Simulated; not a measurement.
The cell is a 12-atom cell of TeO2 started from a crystallographic database; cell and atoms were relaxed with r2SCAN. It is tetragonal, P4_12_12 (No. 92); conventional cell a = 4.845 Å, c = 7.704 Å, 15.07 Å³ an atom. Te is surrounded by 4 O at 1.88–2.13 Å; O is surrounded by 2 Te at 1.88–2.13 Å.

```yaml
crystal:
  lattice:
    - [4.84451, 0.00000, 0.00000]
    - [0.00000, 4.84451, 0.00000]
    - [0.00000, 0.00000, 7.70394]
  atoms:
    - { symbol: Te, position: [0.02991, 0.02991, 0.00000] }
    - { symbol: Te, position: [0.47009, 0.52991, 0.25000] }
    - { symbol: Te, position: [0.97009, 0.97009, 0.50000] }
    - { symbol: Te, position: [0.52991, 0.47009, 0.75000] }
    - { symbol: O, position: [0.13891, 0.26192, 0.18400] }
    - { symbol: O, position: [0.23808, 0.63891, 0.43400] }
    - { symbol: O, position: [0.86109, 0.73808, 0.68400] }
    - { symbol: O, position: [0.76192, 0.36109, 0.93400] }
    - { symbol: O, position: [0.63891, 0.23808, 0.56600] }
    - { symbol: O, position: [0.73808, 0.86109, 0.31600] }
    - { symbol: O, position: [0.36109, 0.76192, 0.06600] }
    - { symbol: O, position: [0.26192, 0.13891, 0.81600] }
```

3 runs of the program on this cell differ in the functional (and in the settings that go with it). Levels are in eV from each run's valence top; v1 is the last filled band, c1 the first empty one.

Run A, mean stress +5.5 GPa (compression positive):
```
point     v4     v3     v2     v1    c1    c2
    Γ  -0.91  -0.91  -0.77  -0.26  3.24  4.41
    X  -0.80  -0.80  -0.12  -0.12  3.43  3.43
    M  -1.08  -1.08  -0.40  -0.40  3.64  3.64
```

Run B, mean stress 0.0 GPa (compression positive):
```
point     v4     v3     v2     v1    c1    c2
    Γ  -0.99  -0.99  -0.90  -0.24  3.64  4.82
    X  -0.87  -0.87  -0.14  -0.14  3.82  3.82
    M  -1.14  -1.14  -0.40  -0.40  4.03  4.03
```

Run C, mean stress -1.9 GPa (compression positive):
```
point     v4     v3     v2     v1    c1    c2
    Γ  -1.09  -1.09  -1.07  -0.22  4.34  5.54
    X  -0.96  -0.96  -0.16  -0.16  4.51  4.51
    M  -1.26  -1.26  -0.40  -0.40  4.73  4.73
```

Problem. Match the runs to PBE, r2SCAN, r2SCANh.

Solution. A is PBE, B is r2SCAN, C is r2SCANh. In order of the gap: PBE 3.04, r2SCAN 3.43, r2SCANh 4.11 eV. The stress vanishes for r2SCAN, which relaxed the cell.

The values are computed, spin-unpolarised, and not measurements.

No spin-orbit coupling is included; it can move band edges with weight on the heavy atoms by tenths of an eV.

The stress of a hybrid is loosely converged in these runs.

The meshes of the hybrids are coarse, so their gaps aren't converged to the digits shown.

Wall times with 12 atoms in the input: r2SCAN single point, 23 s; PBE band structure, 25 s; r2SCAN relaxation, 2 min; PBE relaxation, 2.1 min; r2SCANh single point, 3.5 min. They ran on 4 threads of Arm Neoverse V1. Launch command: `dft run input.yaml --threads 4 --pin off --max-ram 7372MiB --backend cpu --events-out ev --progress --plain --runs-dir out`. This isn't a like-for-like benchmark. The hosts were shared, and the program was a development build.
